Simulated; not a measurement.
Crystal: NiS.

```
Ni S
1.0
     3.42500    0.00000    0.00000
    -1.71250    2.96614    0.00000
     0.00000    0.00000    5.34000
Ni S
2 2
Direct
  0.00000 0.00000 0.50000
  0.00000 0.00000 0.00000
  0.66667 0.33333 0.75000
  0.33333 0.66667 0.25000
```

| Property | Result |
| --- | --- |
| Program | unnamed code |
| Task | relaxation of cell and atoms |
| Functional | PBE |
| Dispersion | D4 |
| Potentials or basis | built-in PAW |
| Cutoff | 420 eV (not typed: the program's choice for these potentials) |
| k mesh | 9 × 9 × 5 |
| Occupations | fermi-dirac, width 0.05 eV |
| Spin | collinear spin, ferromagnetic start |
| Starting moments | [1.0, 1.0, 0.0, 0.0] μB |

At the start: volume 13.56 Å³/atom.

How do energy, volume and symmetry change on relaxing?

It ends after 5 steps and the volume is 13.01 Å³/atom (-4.1 %); space group P6_3/mmc (No. 194, to 0.05 Å); moment 0.00 μB per cell.

The path:
```csv
step,energy change (eV),largest force (eV/Å),volume (Å³)
1,0.0000,0.0000,54.25
2,-0.0404,0.0000,53.00
3,-0.0500,0.0000,51.99
4,-0.0500,0.0000,52.04
5,-0.0494,0.0000,52.04
```

Final structure:
```
Ni S
1.0
     3.40631    0.00000    0.00000
    -1.70315    2.94995    0.00000
     0.00000    0.00000    5.17913
Ni S
2 2
Cartesian
  0.0000 0.0000 2.5896
  0.0000 0.0000 0.0000
  1.7032 0.9833 3.8844
  0.0000 1.9666 1.2948
```

Caveat: the plane-wave basis is chosen anew once the cell has moved, so the energies of steps on either side of that aren't comparable; pairwise dispersion overbinds metals, which lowers pressure and volume; the starting moments weren't kept.

The PBE+D4 cell relaxation behind this (4 atoms in its input) needed 22 s on 2 threads of Arm Neoverse V1, with a peak memory of 0.4 GiB. Command: `dft run input.yaml --threads 2 --pin off --max-ram 5632MiB --backend cpu --events-out ev --progress --plain --runs-dir out`. The host was shared, and the program was a development build.
